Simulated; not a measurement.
# CaC2 (I4/mmm): further runs

The runs below take CaC2 through relaxation of cell and atoms, with PBEsol.

Program: an electronic-structure code. These are calculated values, not measurements. Logs are shortened: lines on timing, memory, paths and dates and some standing lists are left out, and cuts for length are marked.

## Step 1: The structure

It takes space group I4/mmm (No. 139, tetragonal). Conventional cell: a = 3.869 Å, b = 3.869 Å, c = 6.404 Å, α = 90.00°, β = 90.00°, γ = 90.00°. Around Ca (site symmetry 4/mmm) lie 10 C at 2.58 to 2.81 Å. Around C (site symmetry 4mm) lie 1 C at 1.25 Å.

The cell comes from a database or a generator and needn't be the stable form of this composition.

## Step 2: Relaxation of cell and atoms, PBEsol

The input, input.yaml:

```yaml
crystal:
  lattice:
    - [-1.9342985994, 1.9342985994, 3.2021112425]
    - [1.9342985994, -1.9342985994, 3.2021112425]
    - [1.9342985994, 1.9342985994, -3.2021112425]
  atoms:
    - { symbol: Ca, position: [0.0, 0.0, 0.0] }
    - { symbol: C, position: [0.40210728, 0.40210728, 0.0] }
    - { symbol: C, position: [0.59789272, 0.59789272, 0.0] }
hamiltonian:
  xc: pbesol
  pseudopotentials: { kind: paw }
kpoints:
  mp_grid: { grid: [10, 10, 10] }
scf:
  occupations: { method: fermi_dirac, width: 0.05 }
output:
  forces: true
  stress: true
  eigenvalues: true
relax:
  f_tol: 0.01
  max_steps: 40
  cell: { stress_tol: 0.05 }
```

Potentials or basis: built-in PAW.

On the command line:

```bash
dft run input.yaml --threads 2 --pin off --max-ram 5632MiB --backend cpu --events-out ev --progress --plain --runs-dir out
```

The program printed:

```text
Warning: RAYON_NUM_THREADS=2 ignored (pool sized by the plan → 2); use --threads N
Engine: dft, x86_64-unknown-linux-gnu
Pseudopotentials: kind: paw
Pseudopotential: Ca, paw, valence charge 10, recommended cutoff 420 eV (normal), Ca.paw
Pseudopotential: C, paw, valence charge 4, recommended cutoff 420 eV (normal), C.paw
Functional definition: PBEsol
  exchange = pbesol_x
  correlation = pbesol_c
Crystal: 3 atoms, lattice volume = 47.923 Å³
Basis set: ecut = 420 eV, 943 PW (Γ), exchange–correlation on 60×60×60 points (8 copies of the dense FFT grid, shifted against one another)
Bands: 13, of which v1, the nominal top of the filled ones, is band 9 counted from 1 (8 counted from 0)
Symmetry: 16 space group operations
Space group: I4/mmm (ITA 139), of the structure as read, at distance tolerance 3.6e-5 Å
k-points: 102 of 1000
Non-local potential: Ca, projectors of the file, l = 0: 3, l = 1: 2, l = 2: 2
Non-local potential: C, projectors of the file, l = 0: 2, l = 1: 2, l = 2: 1
PAW form: soft (Blöchl's): semilocal exchange-correlation on the pseudo side does not see the compensation charge
PAW frozen core: Ca, regenerated for the run's functional, and the local potential with it (the file was generated under x = pbe(κ = 0.804, μ = 0.2195149727645171), c = pbe(β = 0.06672455060314922))
PAW frozen core: C, regenerated for the run's functional, and the local potential with it (the file was generated under x = pbe(κ = 0.804, μ = 0.2195149727645171), c = pbe(β = 0.06672455060314922))
PAW one-centre angular grid: Ca, 110 points (default); XC on 64 Gauss nodes
PAW one-centre angular grid: C, 110 points (default); XC on 64 Gauss nodes
Initial density: superposition of atomic densities (neutral atoms: chi_scale 0, normalization atom), corrected by the library's trained network
Initial wavefunctions: pseudopotential atomic-orbital guess
Functional: x = pbesol(κ = 0.804, μ = 0.12345679012345678), c = pbesol(β = 0.046)
SCF iter   1: F=—  HF=-2286.883627 eV  |F-HF|=—  |Δ(HF+E_count)|=         —  Δρ=6.05e-3  dr2=2.18e-2  ethr=1.77e-3  ⟨swp⟩=6.0  Hψ=8409  notcnv=0
preconditioner: auto → none  [insulator: Δε(μ)=1.123 eV  Ē_g=15.364 eV  σ=0.050 eV  W_gap=1.00  n_scr=14 (ndim 8)  ℏωp=21.5 eV  f_vac=0.000  D(μ)=0.00/eV (n_scr^D=0)  ε∞_Penn≈3.0]
SCF iter   2: F=—  HF=-2286.876647 eV  |F-HF|=—  |Δ(HF+E_count)|=   6.98e-3  Δρ=1.54e-3  dr2=7.19e-4  ethr=1.21e-4  ⟨swp⟩=2.1  Hψ=2908  notcnv=0
SCF iter   3: F=—  HF=-2286.876805 eV  |F-HF|=—  |Δ(HF+E_count)|=   1.58e-4  Δρ=6.44e-4  dr2=1.08e-4  ethr=4.00e-6  ⟨swp⟩=2.0  Hψ=2131  notcnv=0
SCF iter   4: F=—  HF=-2286.876916 eV  |F-HF|=—  |Δ(HF+E_count)|=   1.11e-4  Δρ=1.60e-4  dr2=5.66e-6  ethr=5.99e-7  ⟨swp⟩=2.0  Hψ=1726  notcnv=0
SCF iter   5: F=—  HF=-2286.876921 eV  |F-HF|=—  |Δ(HF+E_count)|=   5.10e-6  Δρ=2.07e-5  dr2=2.92e-7  ethr=3.14e-8  ⟨swp⟩=2.0  Hψ=1822  notcnv=0
SCF iter   6: F=-2286.876921 eV  HF=-2286.876921 eV  |F-HF|=1.41e-9  |Δ(HF+E_count)|=   1.25e-8  Δρ=3.17e-6  dr2=1.49e-9  ethr=5.56e-10  ⟨swp⟩=6.0  Hψ=6570  notcnv=0
SCF 1 converged in 6 iterations: F = -2286.876921 eV  dr2 = 1.49e-9
relax step   1: F+E_penalty+E_count = -2286.87692078 eV  Δ(F+E_penalty+E_count) = +0.000e0 eV  max|allowed force component| = 5.869e-1 eV/Å  Δτ_max = 0.0000 Å  P = -1.377 GPa  Ω = 47.923 Å³  (6 SCF iters, dr2 threshold 1.00e-7 eV, accepted)
Crystal: 3 atoms, lattice volume = 44.953 Å³
Basis set: ecut = 420 eV, 879 PW (Γ), exchange–correlation on 60×60×60 points (8 copies of the dense FFT grid, shifted against one another)
Initial density: handed on by an earlier stage of this run
Initial wavefunctions: those handed on with the density
iter 1 solved again at ethr=4.44e-5 eV; its pass at ethr=3.10e-3 eV (dr2=7.99e-3 eV) is discarded
SCF iter   1: F=—  HF=-2286.887850 eV  |F-HF|=—  |Δ(HF+E_count)|=         —  Δρ=4.45e-3  dr2=8.03e-3  ethr=4.44e-5  ⟨swp⟩=1.0  Hψ=10149  notcnv=0
preconditioner: auto → none  [insulator: Δε(μ)=0.985 eV  Ē_g=15.484 eV  σ=0.050 eV  W_gap=1.00  n_scr=10 (ndim 8)  ℏωp=22.2 eV  f_vac=0.000  D(μ)=0.00/eV (n_scr^D=0)  ε∞_Penn≈3.0]
SCF iter   2: F=—  HF=-2286.885472 eV  |F-HF|=—  |Δ(HF+E_count)|=   2.38e-3  Δρ=1.87e-3  dr2=1.08e-3  ethr=4.44e-5  ⟨swp⟩=3.0  Hψ=2518  notcnv=0
SCF iter   3: F=—  HF=-2286.885277 eV  |F-HF|=—  |Δ(HF+E_count)|=   1.95e-4  Δρ=3.21e-4  dr2=2.57e-5  ethr=6.00e-6  ⟨swp⟩=2.0  Hψ=2143  notcnv=0
SCF iter   4: F=—  HF=-2286.885279 eV  |F-HF|=—  |Δ(HF+E_count)|=   1.91e-6  Δρ=6.28e-5  dr2=1.24e-6  ethr=1.43e-7  ⟨swp⟩=2.1  Hψ=1801  notcnv=0
iter 5 did not close the SCF: its close was put off for the readings that it lacked (scf_convergence_deferred on its scf_iter line)
SCF iter   5: F=-2286.885279 eV  HF=-2286.885279 eV  |F-HF|=1.43e-8  |Δ(HF+E_count)|=   1.23e-7  Δρ=1.97e-5  dr2=9.85e-8  ethr=6.91e-9  ⟨swp⟩=2.0  Hψ=2134  notcnv=0
SCF iter   6: F=-2286.885279 eV  HF=-2286.885279 eV  |F-HF|=1.56e-9  |Δ(HF+E_count)|=   3.59e-8  Δρ=3.53e-6  dr2=2.50e-9  ethr=5.47e-10  ⟨swp⟩=3.1  Hψ=4756  notcnv=0
SCF 2 converged in 6 iterations: F = -2286.885279 eV  dr2 = 2.50e-9
relax step   2: F+E_penalty+E_count = -2286.88527899 eV  Δ(F+E_penalty+E_count) = -8.358e-3 eV  max|allowed force component| = 7.039e-2 eV/Å  Δτ_max = 0.0154 Å  P = +1.999 GPa  Ω = 44.953 Å³  energy of the carried Pulay correction = +4.045e-3 eV  (6 SCF iters, dr2 threshold 3.00e-7 eV, accepted)
Crystal: 3 atoms, lattice volume = 46.345 Å³
Basis set: ecut = 420 eV, 903 PW (Γ), exchange–correlation on 60×60×60 points (8 copies of the dense FFT grid, shifted against one another)
iter 1 solved again at ethr=1.59e-5 eV; its pass at ethr=3.10e-3 eV (dr2=2.87e-3 eV) is discarded
SCF iter   1: F=—  HF=-2286.892848 eV  |F-HF|=—  |Δ(HF+E_count)|=         —  Δρ=2.42e-3  dr2=2.73e-3  ethr=1.59e-5  ⟨swp⟩=1.0  Hψ=9380  notcnv=0
preconditioner: auto → none  [insulator: Δε(μ)=1.039 eV  Ē_g=15.414 eV  σ=0.050 eV  W_gap=1.00  n_scr=14 (ndim 8)  ℏωp=21.8 eV  f_vac=0.000  D(μ)=0.00/eV (n_scr^D=0)  ε∞_Penn≈3.0]
[... 39 lines left out ...]
iter 3 did not close the SCF: its close was put off for the readings that it lacked (scf_convergence_deferred on its scf_iter line)
SCF iter   3: F=-2286.890263 eV  HF=-2286.890263 eV  |F-HF|=4.73e-10  |Δ(HF+E_count)|=   1.81e-8  Δρ=5.32e-6  dr2=7.52e-9  ethr=1.23e-9  ⟨swp⟩=2.0  Hψ=2141  notcnv=0
iter 4 did not close the SCF: its close was put off for the readings that it lacked (scf_convergence_deferred on its scf_iter line)
SCF iter   4: F=-2286.890263 eV  HF=-2286.890263 eV  |F-HF|=2.74e-10  |Δ(HF+E_count)|=   1.47e-9  Δρ=1.07e-6  dr2=4.44e-10  ethr=4.18e-11  ⟨swp⟩=2.2  Hψ=1829  notcnv=0
iter 5 did not close the SCF: its close was put off for the readings that it lacked (scf_convergence_deferred on its scf_iter line)
SCF iter   5: F=-2286.890263 eV  HF=-2286.890263 eV  |F-HF|=1.14e-11  |Δ(HF+E_count)|=  8.05e-11  Δρ=3.02e-7  dr2=1.93e-11  ethr=2.46e-12  ⟨swp⟩=2.8  Hψ=2353  notcnv=0
SCF iter   6: F=-2286.890263 eV  HF=-2286.890263 eV  |F-HF|=4.55e-13  |Δ(HF+E_count)|=  1.41e-11  Δρ=3.66e-8  dr2=2.93e-13  ethr=1.00e-12  ⟨swp⟩=1.8  Hψ=3215  notcnv=0
SCF 6 converged in 6 iterations: F = -2286.890263 eV  dr2 = 2.93e-13
relax step   6: F+E_penalty+E_count = -2286.89026260 eV  Δ(F+E_penalty+E_count) = -7.732e-5 eV  max|allowed force component| = 1.657e-3 eV/Å  Δτ_max = 0.0002 Å  P = -0.004 GPa  Ω = 46.246 Å³  energy of the carried Pulay correction = +6.594e-5 eV  (6 SCF iters, dr2 threshold 1.15e-8 eV, accepted)
iter 1 solved again at ethr=9.44e-7 eV; its pass at ethr=3.10e-3 eV (dr2=1.70e-4 eV) is discarded
SCF iter   1: F=—  HF=-2286.890205 eV  |F-HF|=—  |Δ(HF+E_count)|=         —  Δρ=3.70e-6  dr2=1.03e-9  ethr=9.44e-7  ⟨swp⟩=3.0  Hψ=11875  notcnv=0
eigensolver tolerance schedule: the retry pair's looser diagonalisation over-reported the residual by 164921.61 of it (diagonalisation noise at an unbounded share of the residual, at the tolerance the schedule requests for it); recorded, not acted on — ethr = c·dr2/N_el stays at c = 1.0e-1
preconditioner: auto → none  [insulator: Δε(μ)=1.054 eV  Ē_g=15.428 eV  σ=0.050 eV  W_gap=1.00  n_scr=14 (ndim 8)  ℏωp=21.8 eV  f_vac=0.000  D(μ)=0.00/eV (n_scr^D=0)  ε∞_Penn≈3.0]
SCF iter   2: F=—  HF=-2286.890202 eV  |F-HF|=—  |Δ(HF+E_count)|=   3.32e-6  Δρ=2.04e-6  dr2=6.21e-10  ethr=5.72e-12  ⟨swp⟩=4.2  Hψ=3411  notcnv=0
SCF iter   3: F=—  HF=-2286.890202 eV  |F-HF|=—  |Δ(HF+E_count)|=  2.98e-10  Δρ=9.39e-7  dr2=6.25e-11  ethr=3.45e-12  ⟨swp⟩=2.0  Hψ=1749  notcnv=0
iter 4 did not close the SCF: its close was put off for the readings that it lacked (scf_convergence_deferred on its scf_iter line)
SCF iter   4: F=-2286.890202 eV  HF=-2286.890202 eV  |F-HF|=4.55e-13  |Δ(HF+E_count)|=  1.78e-10  Δρ=1.65e-7  dr2=5.78e-12  ethr=1.00e-12  ⟨swp⟩=2.5  Hψ=2181  notcnv=0
iter 5 did not close the SCF: its close was put off for the readings that it lacked (scf_convergence_deferred on its scf_iter line)
SCF iter   5: F=-2286.890202 eV  HF=-2286.890202 eV  |F-HF|=2.73e-12  |Δ(HF+E_count)|=  3.64e-12  Δρ=8.21e-8  dr2=2.71e-12  ethr=1.00e-12  ⟨swp⟩=1.0  Hψ=1326  notcnv=0
iter 6 did not close the SCF: its close was put off for the readings that it lacked (scf_convergence_deferred on its scf_iter line)
SCF iter   6: F=-2286.890202 eV  HF=-2286.890202 eV  |F-HF|=4.55e-13  |Δ(HF+E_count)|=  1.36e-12  Δρ=2.14e-8  dr2=1.50e-13  ethr=1.00e-12  ⟨swp⟩=1.0  Hψ=1326  notcnv=0
iter 7 did not close the SCF: its close was put off for the readings that it lacked (scf_convergence_deferred on its scf_iter line)
SCF iter   7: F=-2286.890202 eV  HF=-2286.890202 eV  |F-HF|=0.00e0  |Δ(HF+E_count)|=  4.55e-13  Δρ=4.81e-9  dr2=8.82e-15  ethr=1.00e-12  ⟨swp⟩=1.0  Hψ=1326  notcnv=0
SCF iter   8: F=-2286.890202 eV  HF=-2286.890202 eV  |F-HF|=4.55e-13  |Δ(HF+E_count)|=  4.55e-13  Δρ=2.97e-9  dr2=2.89e-15  ethr=1.00e-12  ⟨swp⟩=3.0  Hψ=4213  notcnv=0
SCF 7 converged in 8 iterations: F = -2286.890202 eV  dr2 = 2.89e-15
relax step   7: F+E_penalty+E_count = -2286.89020211 eV  Δ(F+E_penalty+E_count) = +6.049e-5 eV  max|allowed force component| = 1.627e-3 eV/Å  Δτ_max = 0.0000 Å  P = -0.005 GPa  Ω = 46.246 Å³  stress off target by 5.62e-3 GPa  SCF on the basis re-selected at this cell (its energy is not comparable with the rows above)  (8 SCF iters)
basis re-selected at this cell: Δ(F+E_penalty+E_count) = +6.049e-5 eV, ΔP = -0.001 GPa vs the last step (what re-selecting the basis moved, of the pressure what is left beyond the Pulay correction that the steps carried, after the strain that the cell walked since its last selection, with what the two solves' SCF thresholds leave and, on support functions, any second-order correction that the steps lacked; it is no measure of the basis error at this ecutwfc). This SCF's stress stands 5.62e-3 GPa from its target on what of the cell is left free (relax.cell.stress_tol is 5.00e-2 GPa) and its largest allowed force component is 1.63e-3 eV/Å (relax.f_tol is 1.00e-2 eV/Å): within both
SCF converged after 8 iterations
Free energy (F): -2286.890202 eV
Harris-Foulkes:  -2286.890202 eV  (|F-HF|=4.55e-13)
Internal energy: -2286.890202 eV  (E = F + TS)
E sigma→0 (E₀):  -2286.890202 eV
Entropy (-TS):   -0.000000 eV (-0.000 meV/atom)
Fermi energy:    5.753318 eV
--- Per-component energies (eV) ---
  E_band       = -145.195521
  E_kinetic    = 450.644484
  E_local      = -938.446468  (includes V_loc(G=0)·N_el)
  E_nonlocal   = 120.792708
  E_hartree    = 292.913228
  E_xc         = -229.591619
  E_vxc        = -286.693625  (∫ρ·V_xc dr)
  E_paw        = -1026.687238  (= ΣΔE_a)
  E_vpaw       = -77.319083  (= ΣTr[D̂ρ^β])
  E_aug_tail   = 0.000008  (compensation charges beyond the density's cutoff)
  E_ewald      = -956.676299
  E_core_change = 0.160995  (= ΣΔE_core)
  E_smearing   = -0.000000  (= −TS)
  E_closure    = 0.000000  (closes the sum)
  Σ components = -2286.890202   (vs F -2286.890202, Δ=0.00e0)
--- Forces (eV/Å), atoms counted from 1 ---
  atom   1  Ca     0.00000000     0.00000000    -0.00000000
  atom   2  C      0.00000000     0.00000000     0.00162657
  atom   3  C     -0.00000000    -0.00000000    -0.00162657
  max |Σ_I F_I| component: 8.33e-17 eV/Å
--- Stress (GPa, compression-positive) ---
       -0.005622      -0.000000       0.000000
       -0.000000      -0.005622      -0.000000
        0.000000       0.000000      -0.005149
  P = ⅓ Tr σ = -0.0055 GPa (-0.055 kbar)
--- Band table (eV; the first three rows and the last of 102) ---
  k-point 0: bands = ["-33.4459", "-14.5458", "-14.5458", "-14.4298", "-7.7231", "2.3835", "2.9669", "4.2348", "4.2348", "8.2738", "8.2738", "9.5288", "10.4785"]
  k-point 1: bands = ["-33.4439", "-14.5674", "-14.5547", "-14.4335", "-7.6491", "2.3340", "2.8323", "4.0282", "4.1332", "7.9989", "8.6999", "9.8756", "10.7659"]
  k-point 2: bands = ["-33.4388", "-14.6156", "-14.5780", "-14.4432", "-7.4917", "2.1670", "2.5534", "3.8425", "3.9225", "7.3956", "9.8098", "10.7416", "11.1255"]
  k-point 101: bands = ["-33.4356", "-14.5763", "-14.5763", "-14.5612", "-7.4197", "0.5562", "3.5687", "3.5687", "5.1782", "8.3398", "11.2605", "11.6249", "11.9674"]
--- Relaxed structure (5 steps of the walk, 5 accepted, 2 SCFs on fresh bases) ---
  F+E_penalty+E_count = -2286.89020211 eV   max|allowed force component| = 1.627e-3 eV/Å   (the final SCF, on the basis selected at the relaxed cell)
  cell:  # Å, volume = 46.2460 Å³
    - [-1.9100067385350217, 1.9100067385350217, 3.169161398408293]
    - [1.9100067385350217, -1.9100067385350217, 3.169161398408293]
    - [1.9100067385350217, 1.9100067385350217, -3.169161398408293]
  atoms:
    - { symbol: Ca, position: [-4.655609609626386e-20, -4.655609609626421e-20, -3.650802999914463e-34] }
    - { symbol: C, position: [0.40063261275812084, 0.40063261275812084, 1.2072500173433942e-34] }
    - { symbol: C, position: [0.5993673872418793, 0.5993673872418793, -1.778799292088028e-34] }
```

Run time: 4.8 s. Hardware: 2 threads of AMD EPYC 9R45 (Zen 5), shared host; peak memory 0.41 GiB.

Results:

```
Free energy                            : -2286.8902 eV
Relaxed volume                         : 15.42 Å³/atom
Relaxed cell                           : a = 4.164 Å, b = 4.164 Å, c = 4.164 Å, α = 125.40°, β = 125.40°, γ = 80.88°
Space group after relaxing (to 0.05 Å) : I4/mmm (No. 139)
Energy gained by relaxing              : 4.4 meV/atom
Ionic steps                            : 7
Pressure after relaxing                : 0.0 GPa
Band gap on the k mesh                 : 1.05 eV, indirect (least direct gap 2.17 eV)
```

Step by step:
```tsv
step	energy change (eV)	largest force (eV/Å)	volume (Å³)
1	0.0000	0.5869	47.92
2	-0.0084	0.0704	44.95
3	-0.0150	0.0512	46.34
4	-0.0151	0.0100	46.29
5	-0.0133	0.0121	46.29
6	-0.0133	0.0017	46.25
7	-0.0133	0.0016	46.25
```

Final structure:
```
Ca C
1.0
    -1.91001    1.91001    3.16916
     1.91001   -1.91001    3.16916
     1.91001    1.91001   -3.16916
Ca C
1 2
Direct
  0.00000 0.00000 0.00000
  0.40063 0.40063 0.00000
  0.59937 0.59937 0.00000
```

Levels at points of the mesh, in eV from the valence-band top:
| k point | band 7 | band 8 | band 9 | band 10 | band 11 | band 12 |
| --- | --- | --- | --- | --- | --- | --- |
| (0.00, 0.00, 0.00) | -2.22 | -0.95 | -0.95 | 3.09 | 3.09 | 4.34 |
| (0.00, 0.00, -0.50) | -2.80 | -1.58 | -1.12 | 1.05 | 5.81 | 6.65 |
| (0.00, -0.50, 0.00) | -2.41 | -1.87 | -0.87 | 4.79 | 5.84 | 6.20 |
| (-0.50, -0.50, -0.50) | -1.62 | -1.62 | -0.01 | 3.15 | 6.07 | 6.44 |

Caveat: the plane-wave basis is chosen anew once the cell has moved, so the energies of steps on either side of that aren't comparable; the PAW data sets come from PBE, with cores solved anew for the run's functional, which leaves a small shift of forces and pressure. PBEsol gaps usually lie below the measured ones, often by a third to a half.

(Continued in part 2 of 2.)
